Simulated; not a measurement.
Na3OBr (Pm-3m) from a database of computed structures, relaxed with r2SCAN, was run under altered settings. All numbers are computed, without spin polarisation but where a row says otherwise.

```
CELL_PARAMETERS angstrom
4.53581 0.00000 0.00000
0.00000 4.53581 0.00000
0.00000 0.00000 4.53581
ATOMIC_POSITIONS crystal
Na 0.00000 0.50000 0.50000
Na 0.50000 0.00000 0.50000
Na 0.50000 0.50000 0.00000
Br 0.00000 0.00000 0.00000
O 0.50000 0.50000 0.50000
```

The base run's other keys:
```yaml
kpoints:
  mp_grid: { grid: [4, 4, 4] }
hamiltonian:
  xc: r2scan
scf:
  occupations: { method: fixed }
  n_extra_bands: 5
```

It takes 7 iterations with 2373 plane waves at 500 eV and 10 k points, and leaves a mean stress of 0.00 GPa. The gap over this mesh is 2.612 eV. It ran on 4 threads of Intel(R) Xeon(R) Platinum 8259CL CPU @ 2.50GHz (Skylake/Cascade Lake) (shared host).

Outcomes, with energy and stress as changes against the base:
```tsv
setting	outcome	ΔF (meV/atom)	Δ mean stress (GPa)	gap on the mesh (eV)	iterations	wall time
scf.occupations: cold 0.05	converged	0.0	0.00	2.612	7	1.7 s
scf.occupations: gaussian 0.2	converged	0.0	0.00	2.612	7	1.9 s
scf.occupations: methfessel_paxton 0.001	converged	0.0	0.00	2.612	7	1.8 s
scf.mixing.ndim: 2	converged	0.0	0.00	2.612	13	2.4 s
scf.occupations: gaussian 0.001	converged	0.0	0.00	2.612	7	2 s
basis.ecutwfc: 300	converged, warned	+117	+0.13	2.622	7	1.2 s
scf.occupations: cold 0.001	converged	0.0	0.00	2.612	7	1.8 s
scf.eigensolver.kind: dense	cut off	–	–	–	3	59 s
scf.occupations: cold 0.2	converged	0.0	0.00	2.612	7	2 s
scf.mixing.beta: 0.05	converged	0.0	0.00	2.612	8	2 s
scf.occupations: gaussian 0.05	converged	0.0	0.00	2.612	7	2 s
basis.ecutrho_ratio: 2	converged, warned	-0.2	+0.04	2.612	7	1.5 s
```
A dash marks a value that wasn't obtained or can't be compared. «Cut off» means the job's short time limit, which needn't be the setting's fault. Stress is positive in compression. The base took 1.7 s.

- basis.ecutwfc: 300. 1141 plane waves in place of 2373. The free energy moves by +117 meV an atom, the mean stress by +0.13 GPa and the gap on the mesh by +0.010 eV (to 2.622). The basis is too small: these are errors of the cutoff. Warned: cutoff below recommended.
- scf.eigensolver.kind: dense. The run had no result when its short time limit came, after 3 iterations (the base needs 7). Error: SIGTERM received: cancelled by the caller after 3 completed SCF iterations
- basis.ecutrho_ratio: 2. Energy, stress and gap stay within 1 meV an atom, 0.1 GPa and 0.005 eV of the base. The result hardly depends on this setting here. Warned: cutoff below recommended.

Within 1 meV an atom, 0.1 GPa and 0.005 eV of the base stay: scf.occupations: cold 0.05; scf.occupations: gaussian 0.2; scf.occupations: methfessel_paxton 0.001; scf.mixing.ndim: 2; scf.occupations: gaussian 0.001; scf.occupations: cold 0.001; scf.occupations: cold 0.2; scf.mixing.beta: 0.05; scf.occupations: gaussian 0.05; basis.ecutrho_ratio: 2.

The runs are scalar-relativistic, without spin-orbit coupling.
